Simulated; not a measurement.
## CaNi2Si2: a fit and a missing row

CaNi2Si2, I4/mmm, a = 3.937 Å, c = 9.600 Å. The structure is a COD entry; whether it is the stable form wasn't checked. The program: PBEsol, PAW, 420 eV, Γ-centred 12×12×12 mesh on 5 atoms, Gaussian smearing 0.10 eV; no spin polarisation. Shape and atoms are relaxed at each volume; pressure is positive in compression.

```tsv
V (Å³/atom)	P (GPa)
13.989	8.38
14.436	3.84
14.882	0.00
15.329	-3.22
15.775	?
```

Take V0 = 14.882 Å³/atom, fit the third-order Birch–Murnaghan form to the other rows, and predict the missing pressure.

With the Eulerian strain f = ½[(V0/V)^(2/3) − 1] and y = P/[3f(1 + 2f)^(5/2)], the form is the line y = B0 + 1.5 B0 (B0′ − 4) f. Rows (f, y): 0.02106, 119.6; 0.01025, 118.7; -0.00977, 115.4. Means f = 0.007180, y = 117.90; Σ(Δf)² = 0.0004894, ΣΔfΔy = 0.06843; the slope is their ratio. y = 116.9 + 139.8 f GPa, so B0 = 116.9 GPa and B0′ = 4 + 2 × (139.8)/(3 × 116.9) = 4.80. At V = 15.775, f = -0.01905, y = 114.24 and P = -5.92 GPa. The run gave -5.89 GPa, so the fit is 0.03 GPa too low, a small miss on the scale of the series. The form still works here, 33 % of the fitted range beyond its end.

Spin polarisation was left out, and a magnetic state may lie lower.

Wall time of the runs with 5 atoms in the input, where recorded: PBEsol fixed-volume relaxation (4 runs), 1.9 to 2.2 min each; PBEsol cell relaxation, 3.1 min. They ran on one thread of Arm Neoverse V1. The times give a sense of scale, and aren't a controlled comparison. The hosts were shared, so the times are rough. The program was a development build.
